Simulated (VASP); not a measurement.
# GaP (P6_3mc) in VASP: settings compared

The runs below take GaP through relaxation of cell and atoms, with vdW-DF2, optB86b-vdW, r2SCAN, SCAN.

Program: VASP 6.6.1. These are calculated values, not measurements. Logs are shortened: lines on timing, memory, paths and dates and some standing lists are left out, and cuts for length are marked.

**1. The structure**

It takes space group P6_3mc (No. 186, hexagonal). Conventional cell: a = 3.842 Å, b = 3.842 Å, c = 6.333 Å, α = 90.00°, β = 90.00°, γ = 120.00°. Ga (site symmetry 3m) is surrounded by 4 P at 2.36 to 2.37 Å. Around P (site symmetry 3m) lie 4 Ga at 2.36 to 2.37 Å.

Measurements of this composition are mostly on another form, of space group No. 216.

**2. Relaxation of cell and atoms, vdW-DF2**

The input, INCAR:

```
PREC = Accurate
ENCUT = 600
EDIFF = 1E-6
ISMEAR = -1
SIGMA = 0.05
LREAL = F
LASPH = T
NELM = 100
ALGO = Normal
ISIF = 3
LWAVE = F
LCHARG = F
GGA = ML
LUSE_VDW = T
AGGAC = 0.0
ZAB_VDW = -1.8867
IBRION = 2
NSW = 40
EDIFFG = -0.01
```

The input, KPOINTS:

```
Automatic mesh
0
Gamma
  8 8 4
```

The input, POSCAR:

```
GaP
1.0
    3.8417188846      0.0000000000      0.0000000000
   -1.9208594423      3.3270261483      0.0000000000
    0.0000000000      0.0000000000      6.3329327300
Ga P
2 2
Direct
    0.3333333333      0.6666666667      0.0000544900
    0.6666666667      0.3333333333      0.5000544900
    0.3333333333      0.6666666667      0.3739455100
    0.6666666667      0.3333333333      0.8739455100
```

Potentials or basis: VASP PAW PBE potentials, release 64 (Ga_d, P).

The run is started by

```console
cat potpaw_PBE.64/Ga_d/POTCAR potpaw_PBE.64/P/POTCAR > POTCAR
mpirun -np 1 vasp_std > vasp.out
```

OUTCAR:

```text
PREC = Accurate
   ENCUT = 600
   EDIFF = 1E-6
   ISMEAR = -1
   LREAL = F
   LASPH = T
   NELM = 100
   ISIF = 3
   GGA = ML
   IBRION = 2
   NSW = 40
   EDIFFG = -0.01

 ion  position               nearest neighbor table
   1  0.333  0.667  0.000-   4 2.36   4 2.36   4 2.36   3 2.37
   2  0.667  0.333  0.500-   3 2.36   3 2.36   3 2.36   4 2.37
   3  0.333  0.667  0.374-   2 2.36   2 2.36   2 2.36   1 2.37
   4  0.667  0.333  0.874-   1 2.36   1 2.36   1 2.36   2 2.37

  LATTYP: Found a hexagonal cell.
 ALAT       =     3.8417188846
 C/A-ratio  =     1.6484633364

  Lattice vectors:

 A1 = (   3.8417188846,   0.0000000000,   0.0000000000)
 A2 = (  -1.9208594423,   3.3270261483,   0.0000000000)
 A3 = (   0.0000000000,   0.0000000000,   6.3329327300)

Analysis of symmetry for initial positions (statically):
=====================================================================
 Subroutine PRICEL returns:
 Original cell was already a primitive cell.

 Routine SETGRP: Setting up the symmetry group for a
 hexagonal supercell.

 Subroutine GETGRP returns: Found 12 space group operations
 (whereof  6 operations were pure point group operations)
 out of a pool of 24 trial point group operations.

The static configuration has the point symmetry C_3v.
 The point group associated with its full space group is C_6v.

Analysis of symmetry for dynamics (positions and initial velocities):
=====================================================================
 Subroutine PRICEL returns:
 Original cell was already a primitive cell.

 Routine SETGRP: Setting up the symmetry group for a
 hexagonal supercell.

 Subroutine GETGRP returns: Found 12 space group operations
 (whereof  6 operations were pure point group operations)
 out of a pool of 24 trial point group operations.

The dynamic configuration has the point symmetry C_3v.
 The point group associated with its full space group is C_6v.

 Subroutine INISYM returns: Found 12 space group operations
 (whereof  6 operations are pure point group operations),
 and found     1 'primitive' translations

----------------------------------------------------------------------------------------

                                     Primitive cell

  volume of cell :      80.9444

  direct lattice vectors                    reciprocal lattice vectors
     3.841718885  0.000000000  0.000000000     0.260300150  0.150284361  0.000000000
    -1.920859442  3.327026148  0.000000000     0.000000000  0.300568723  0.000000000
     0.000000000  0.000000000  6.332932730     0.000000000  0.000000000  0.157904725

  length of vectors
     3.841718885  3.841718885  6.332932730     0.300568723  0.300568723  0.157904725

[... 70 lines left out ...]
   dimension x,y,z NGXF=    64 NGYF=   64 NGZF=  108
   ions per type =               2   2
   NGX,Y,Z   is equivalent  to a cutoff of  13.85, 13.85, 14.18 a.u.
   NGXF,Y,Z  is equivalent  to a cutoff of  27.70, 27.70, 28.35 a.u.
 SYSTEM =  unknown system
   PREC   = accura    normal or accurate (medium, high low for compatibility)
   ISTART =      0    job   : 0-new  1-cont  2-samecut
   ICHARG =      2    charge: 1-file 2-atom 10-const
   ISPIN  =      1    spin polarized calculation?
   LNONCOLLINEAR =      F non collinear calculations
   LSORBIT =      F    spin-orbit coupling
   LASPH  =      T    aspherical Exc in radial PAW
   ENCUT  =  600.0 eV  44.10 Ry    6.64 a.u.   7.67  7.67 12.65*2*pi/ulx,y,z
   NELM   =    100;   NELMIN=  2; NELMDL= -5     # of ELM steps
   EDIFF  = 0.1E-05   stopping-criterion for ELM
   LREAL  =      F    real-space projection
   EDIFFG = -.1E-01   stopping-criterion for IOM
   NSW    =     40    number of steps for IOM
   IBRION =      2    ionic relax: 0-MD 1-quasi-New 2-CG
   NFREE  =      1    steps in history (QN), initial steepest desc. (CG)
   ISIF   =      3    stress and relaxation
   ISYM   =      2    0-nonsym 1-usesym 2-fastsym
   POTIM  = 0.5000    time-step for ionic-motion
   TEBEG  =    0.0;   TEEND  =   0.0 temperature during run
   PSTRESS=    0.0 pullay stress
   NELECT =      36.0000    total number of electrons
   NUPDOWN=      -1.0000    fix difference up-down
   EMIN   =  10.00;   EMAX   =-10.00  energy-range for DOS
   EFERMI =   0.00;   METHOD = LEGACY
   ISMEAR =    -1;   SIGMA  =   0.05  broadening in eV -4-tet -1-fermi 0-gaus
   EFERMI_NEDOS =   21; number of points for ismear=-14 and -15
   IALGO  =     38    algorithm
   IMIX   =      4    mixing-type and parameters
     AMIX     =   0.40;   BMIX     =  1.00
     AMIX_MAG =   1.60;   BMIX_MAG =  1.00
  volume/ion in A,a.u.               =      20.24       136.56
  Fermi-wavevector in a.u.,A,eV,Ry     =   1.249626  2.361451 21.246389  1.561566
  Thomas-Fermi vector in A             =   2.383658
   LORBIT       =      0    0 simple, 1 ext, 2 COOP (PROOUT), +10 PAW based schemes
   GGA     = ML    functional components
   LHFCALC =     F    Hartree Fock is set to
   AEXX    =    0.0000 exact exchange contribution
   IVDW_NL    =     1    kernel type
   BPARAM     = 6.3000
   IVDW    =     0    specifies the selected vdW correction
   LEPSILON=     F    determine dielectric tensor
   LRPA    =     F    only Hartree local field effects (RPA)
 conjugate gradient relaxation of ions
 non-spin polarized calculation
  energy-cutoff  :      600.00
  volume of cell :       80.94
 maximum number of plane-waves:      2743
 NGX is ok and might be reduce to    32
   NGX = 15   NGY = 15   NGZ = 25

--------------------------------------- Ionic step        1  -------------------------------------------

 number of electron      36.0000003 magnetization

 Free energy of the ion-electron system (eV)
  ---------------------------------------------------
  ext. energy  EPLUGINS =         0.00000000
  ---------------------------------------------------
  free energy    TOTEN  =        -7.00820328 eV

  energy without entropy =       -7.00820326  energy(sigma->0) =       -7.00820327

 E-fermi :   5.4537     XC(G=0):  -9.6603

 val. band max:        4.7534018832   @ k =   0.0000   0.0000   0.0000
 cond. band min:       6.1219636104   @ k =   0.0000   0.0000   0.0000
 fundamental gap:      1.3685617272
 Fermi energy:         5.4536945090

 k-point     1 :       0.0000    0.0000    0.0000
  band No.  band energies     occupation
      1     -10.0503      2.00000
      2      -9.9703      2.00000
      3      -9.9649      2.00000
      4      -9.9649      2.00000
      5      -9.9505      2.00000
      6      -9.9505      2.00000
[... 870 lines left out ...]
--------------------------------------- Ionic step        8  -------------------------------------------

 number of electron      35.9999997 magnetization

 Free energy of the ion-electron system (eV)
  ---------------------------------------------------
  ext. energy  EPLUGINS =         0.00000000
  ---------------------------------------------------
  free energy    TOTEN  =        -7.18855431 eV

  energy without entropy =       -7.18855038  energy(sigma->0) =       -7.18855234

 E-fermi :   4.2157     XC(G=0):  -9.2751

 val. band max:        3.7985621559   @ k =   0.0000   0.0000   0.0000
 cond. band min:       4.5913580253   @ k =   0.0000   0.0000   0.0000
 fundamental gap:      0.7927958694
 Fermi energy:         4.2157438934

 k-point     1 :       0.0000    0.0000    0.0000
  band No.  band energies     occupation
      1     -10.8385      2.00000
      2     -10.7857      2.00000
      3     -10.7817      2.00000
      4     -10.7817      2.00000
      5     -10.7713      2.00000
      6     -10.7713      2.00000
[... 626 lines left out ...]
  energy  without entropy=       -7.1885503820  energy(sigma->0) =       -7.18855234

Total vdW correction in eV:      6.5724734

 reached required accuracy - stopping structural energy minimisation
```

OSZICAR:

```text
N       E                     dE             d eps       ncg     rms          rms(c)
DAV:   1     0.278109436056E+03    0.27811E+03   -0.19367E+04  1332   0.265E+03
DAV:   2     0.223611117299E+02   -0.25575E+03   -0.25081E+03  1444   0.540E+02
DAV:   3    -0.676452761183E+01   -0.29126E+02   -0.28778E+02  1566   0.140E+02
[... 59 lines left out ...]
DAV:   1    -0.718866619179E+01   -0.14069E-03   -0.16556E-03  1668   0.668E-01    0.612E-02
DAV:   2    -0.718858146634E+01    0.84725E-04   -0.20727E-04  1684   0.257E-01    0.288E-02
DAV:   3    -0.718855766584E+01    0.23801E-04   -0.39086E-05  1712   0.979E-02    0.524E-03
DAV:   4    -0.718855504089E+01    0.26249E-05   -0.48282E-06  1272   0.290E-02    0.210E-03
DAV:   5    -0.718855430649E+01    0.73440E-06   -0.27080E-07   696   0.675E-03
   8 F= -.71885543E+01 E0= -.71885523E+01  d E =-.601679E-04
```

It took 6 min on 1 thread of AMD EPYC 9R45 (Zen 5), shared host; peak memory 0.52 GiB.

What came out:

| Property | Result |
| --- | --- |
| Free energy | -7.1886 eV |
| Relaxed volume | 22.28 Å³/atom |
| Relaxed cell | a = 3.965 Å, b = 3.965 Å, c = 6.548 Å, α = 90.00°, β = 90.00°, γ = 120.00° |
| Space group after relaxing (to 0.05 Å) | P6_3mc (No. 186) |
| Energy gained by relaxing | 45.1 meV/atom |
| Ionic steps | 8 |
| Pressure after relaxing | 0.0 GPa |
| Band gap on the k mesh | 0.79 eV, direct |

The path:
| step | energy change (eV) | largest force (eV/Å) | pressure (GPa) | volume (Å³) |
| --- | --- | --- | --- | --- |
| 1 | 0.0000 | 0.0290 | 7.66 | 80.94 |
| 2 | -0.1546 | 0.0256 | -2.16 | 92.81 |
| 3 | -0.1804 | 0.0114 | -0.03 | 89.21 |
| 4 | -0.1803 | 0.0105 | 0.16 | 89.04 |
| 5 | -0.1803 | 0.0001 | 0.11 | 89.04 |
| 6 | -0.1803 | 0.0010 | 0.14 | 89.04 |
| 7 | -0.1803 | 0.0006 | 0.08 | 89.09 |
| 8 | -0.1804 | 0.0013 | 0.04 | 89.14 |

Final structure:
```xyz
4
Lattice="3.9647 0.0000 0.0000 -1.9823 3.4335 0.0000 0.0000 0.0000 6.5482" Properties=species:S:1:pos:R:3 pbc="T T T"
Ga    0.0000    2.2890    0.0009
Ga    1.9823    1.1445    3.2750
P     0.0000    2.2890    2.4481
P     1.9823    1.1445    5.7223
```

Caveat: the PAW data sets were made with another functional, which shifts forces and pressure a little. A k mesh can miss the band edges.

**3. Relaxation of cell and atoms, optB86b-vdW**

The input, INCAR:

```
PREC = Accurate ; ENCUT = 600
EDIFF = 1E-6 ; ISMEAR = -1
SIGMA = 0.05 ; LREAL = False
LASPH = True ; NELM = 100
ALGO = Normal ; ISIF = 3
LWAVE = False ; LCHARG = False
GGA = MK ; LUSE_VDW = True
AGGAC = 0.0 ; PARAM1 = 0.1234
PARAM2 = 1.0 ; IBRION = 2
NSW = 40 ; EDIFFG = -0.01
```

The input, KPOINTS:

```
regular mesh
0
Gamma
  8 8 4
```

POSCAR is that of step 2.

Potentials or basis: VASP PAW PBE potentials, release 64 (Ga_d, P).

The run is started by

```console
cat potpaw_PBE.64/Ga_d/POTCAR potpaw_PBE.64/P/POTCAR > POTCAR
mpirun -np 1 vasp_std > vasp.out
```

Run time: 2.9 min. Hardware: 1 thread of AMD EPYC 9R45 (Zen 5), shared host; peak memory 0.52 GiB.

It converged, with:

```yaml
Free_energy: -9.0078 eV
Relaxed_volume: 20.47 Å³/atom
Relaxed_cell: a = 3.856 Å, b = 3.856 Å, c = 6.360 Å, α = 90.00°, β = 90.00°, γ = 120.00°
Space_group_after_relaxing_to_0.05_Å: P6_3mc (No. 186)
Energy_gained_by_relaxing: 0.7 meV/atom
Ionic_steps: 3
Pressure_after_relaxing: 0.0 GPa
Largest_force_after_relaxing: 0.004 eV/Å
Band_gap_on_the_k_mesh: 1.31 eV, direct
```

Forces in eV/Å, atoms in the order of the input:
```
Ga   0.000  0.000  0.004
Ga   0.000  0.000  0.004
P    0.000  0.000 -0.004
P    0.000  0.000 -0.004
```

The path:
| step | energy change (eV) | largest force (eV/Å) | pressure (GPa) | volume (Å³) |
| --- | --- | --- | --- | --- |
| 1 | 0.0000 | 0.0100 | 0.86 | 80.94 |
| 2 | -0.0023 | 0.0008 | -0.34 | 82.22 |
| 3 | -0.0027 | 0.0039 | 0.03 | 81.90 |

Final structure:
```
CELL_PARAMETERS angstrom
3.85599 0.00000 0.00000
-1.92800 3.33939 0.00000
0.00000 0.00000 6.36002
ATOMIC_POSITIONS crystal
Ga 0.33333 0.66667 0.00011
Ga 0.66667 0.33333 0.50011
P 0.33333 0.66667 0.37389
P 0.66667 0.33333 0.87389
```

Levels at points of the mesh, in eV from the valence-band top:
```tsv
k point	band 14	band 15	band 16	band 17	band 18	band 19	band 20	band 21	band 22
(0.00, 0.00, 0.00)	-1.22	-1.22	-0.19	0.00	0.00	1.31	1.68	3.63	3.63
(0.50, 0.00, 0.00)	-5.66	-4.15	-2.71	-2.44	-1.19	1.51	2.81	3.77	4.62
(0.00, 0.00, 0.50)	-4.02	-0.69	-0.69	-0.69	-0.69	2.08	2.08	4.40	4.40
(0.50, 0.00, 0.50)	-6.68	-2.16	-2.16	-2.08	-2.08	1.64	1.64	3.04	3.04
```

Caveat: the PAW data sets were made with another functional, which shifts forces and pressure a little. A k mesh can miss the band edges.

**4. Relaxation of cell and atoms, r2SCAN**

The input, INCAR:

```
PREC = Accurate
ENCUT = 600
EDIFF = 1E-6
ISMEAR = -1
SIGMA = 0.05
LREAL = F
LASPH = T
NELM = 60
ALGO = Normal
ISIF = 3
LWAVE = F
LCHARG = F
METAGGA = R2SCAN
LMIXTAU = T
IBRION = 2
NSW = 40
EDIFFG = -0.02
```

The input, KPOINTS:

```
Automatic mesh
0
Gamma
  8 8 4
```

POSCAR is that of step 3.

The run is started by

```console
cat potpaw_PBE.64/Ga_d/POTCAR potpaw_PBE.64/P/POTCAR > POTCAR
mpirun -np 1 vasp_std > vasp.out
```

It took 11 min on 1 thread of AMD EPYC 7R43 (Zen 3), shared host; peak memory 0.23 GiB.

It converged, with:

| Item | Value |
| --- | --- |
| Free energy | -42.8903 eV |
| Pressure after relaxing | 0.0 GPa |
| Band gap on the k mesh | 1.73 eV, direct |

Final structure:
```
CELL_PARAMETERS angstrom
3.84172 0.00000 0.00000
-1.92086 3.32703 0.00000
0.00000 0.00000 6.33293
ATOMIC_POSITIONS crystal
Ga 0.33333 0.66667 0.00005
Ga 0.66667 0.33333 0.50005
P 0.33333 0.66667 0.37395
P 0.66667 0.33333 0.87395
```

Levels at points of the mesh, in eV from the valence-band top:
| k point | band 16 | band 17 | band 18 | band 19 | band 20 | band 21 |
| --- | --- | --- | --- | --- | --- | --- |
| (0.00, 0.00, 0.00) | -0.19 | 0.00 | 0.00 | 1.73 | 2.36 | 3.94 |
| (0.50, 0.00, 0.00) | -2.87 | -2.54 | -1.26 | 1.79 | 3.26 | 4.08 |
| (0.00, 0.00, 0.50) | -0.73 | -0.73 | -0.73 | 2.53 | 2.53 | 4.74 |
| (0.50, 0.00, 0.50) | -2.27 | -2.20 | -2.20 | 1.98 | 1.98 | 3.35 |

Caveat: the relaxation stopped at its first step, so nothing moved; the PAW data sets were made with another functional, which shifts forces and pressure a little.

**5. Relaxation of cell and atoms, SCAN**

The input, INCAR:

```
ALGO = Normal
EDIFF = 1E-6
EDIFFG = -0.005
ENCUT = 600
IBRION = 2
ISIF = 3
ISMEAR = -1
LASPH = T
LCHARG = F
LMIXTAU = T
LREAL = F
LWAVE = F
METAGGA = SCAN
NELM = 100
NSW = 60
PREC = Accurate
SIGMA = 0.05
```

The input, KPOINTS:

```
k-points
0
Gamma
  8 8 4
```

POSCAR is that of step 4.

The run is started by

```console
cat potpaw_PBE.64/Ga_d/POTCAR potpaw_PBE.64/P/POTCAR > POTCAR
mpirun -np 1 vasp_std > vasp.out
```

It took 17 min on 1 thread of AMD EPYC 7R43 (Zen 3), shared host; peak memory 0.23 GiB.

It converged, with:

```
Free energy                            : -55.2793 eV
Relaxed volume                         : 20.26 Å³/atom
Relaxed cell                           : a = 3.843 Å, b = 3.843 Å, c = 6.338 Å, α = 90.00°, β = 90.00°, γ = 120.00°
Space group after relaxing (to 0.05 Å) : P6_3mc (No. 186)
Energy gained by relaxing              : 0.0 meV/atom
Ionic steps                            : 2
Pressure after relaxing                : 0.0 GPa
Largest force after relaxing           : 0.004 eV/Å
Band gap on the k mesh                 : 1.66 eV, direct
```

Forces in eV/Å, atoms in the order of the input:
```
Ga   0.000  0.000  0.004
Ga   0.000  0.000  0.004
P    0.000  0.000 -0.004
P    0.000  0.000 -0.004
```

Step by step:
| step | energy change (eV) | largest force (eV/Å) | pressure (GPa) | volume (Å³) |
| --- | --- | --- | --- | --- |
| 1 | 0.0000 | 0.0026 | 0.06 | 80.94 |
| 2 | 0.0001 | 0.0041 | -0.03 | 81.04 |

Final structure:
```
Ga P
1.0
     3.84259    0.00000    0.00000
    -1.92130    3.32778    0.00000
     0.00000    0.00000    6.33750
Ga P
2 2
Direct
  0.33333 0.66667 0.00003
  0.66667 0.33333 0.50003
  0.33333 0.66667 0.37397
  0.66667 0.33333 0.87397
```

Levels at points of the mesh, in eV from the valence-band top:
| k point | band 14 | band 15 | band 16 | band 17 | band 18 | band 19 | band 20 | band 21 | band 22 |
| --- | --- | --- | --- | --- | --- | --- | --- | --- | --- |
| (0.00, 0.00, 0.00) | -1.30 | -1.30 | -0.19 | 0.00 | 0.00 | 1.66 | 2.19 | 3.90 | 3.90 |
| (0.50, 0.00, 0.00) | -5.88 | -4.34 | -2.87 | -2.54 | -1.27 | 1.76 | 3.19 | 4.07 | 4.95 |
| (0.00, 0.00, 0.50) | -4.15 | -0.74 | -0.74 | -0.74 | -0.74 | 2.45 | 2.45 | 4.72 | 4.72 |
| (0.50, 0.00, 0.50) | -6.96 | -2.27 | -2.27 | -2.20 | -2.20 | 1.93 | 1.93 | 3.34 | 3.34 |

Caveat: the PAW data sets were made with another functional, which shifts forces and pressure a little.

**6. The reference run**

An earlier run on the cell as given: functional PBEsol; potentials or basis VASP PAW PBE potentials, release 64 (Ga_d, P); cutoff 520 eV; k mesh 8 × 8 × 4; occupations fermi-dirac, width 0.05 eV; no spin polarisation.

- Pressure: -0.7 GPa
- Band gap on the k mesh: 1.28 eV, direct

**7. Summary**

| task | level | cell | cutoff (eV) | ladder | gap on the mesh (eV) | pressure (GPa) | relaxed volume (Å³/atom) |
| --- | --- | --- | --- | --- | --- | --- | --- |
| relaxation of cell and atoms | vdW-DF2 | relaxed | 600 | - | 0.79 | 0.0 | 22.28 |
| relaxation of cell and atoms | optB86b-vdW | relaxed | 600 | - | 1.31 | 0.0 | 20.47 |
| relaxation of cell and atoms | r2SCAN | relaxed | 600 | - | 1.73 | 0.0 | - |
| relaxation of cell and atoms | SCAN | relaxed | 600 | - | 1.66 | 0.0 | 20.26 |
| single point | PBEsol | as given | 520 | free | 1.28 | -0.7 | - |

Alike in all rows: potentials or basis VASP PAW PBE potentials, release 64 (Ga_d, P); no spin polarisation; k mesh 8 × 8 × 4; smearing fermi-dirac 0.05 eV.

Caveats: the PAW data sets were made with another functional, which shifts forces and pressure a little; the relaxation stopped at its first step, so nothing moved (some runs).

Total energies depend on the potentials used, so only differences within one code and one set of settings carry meaning.
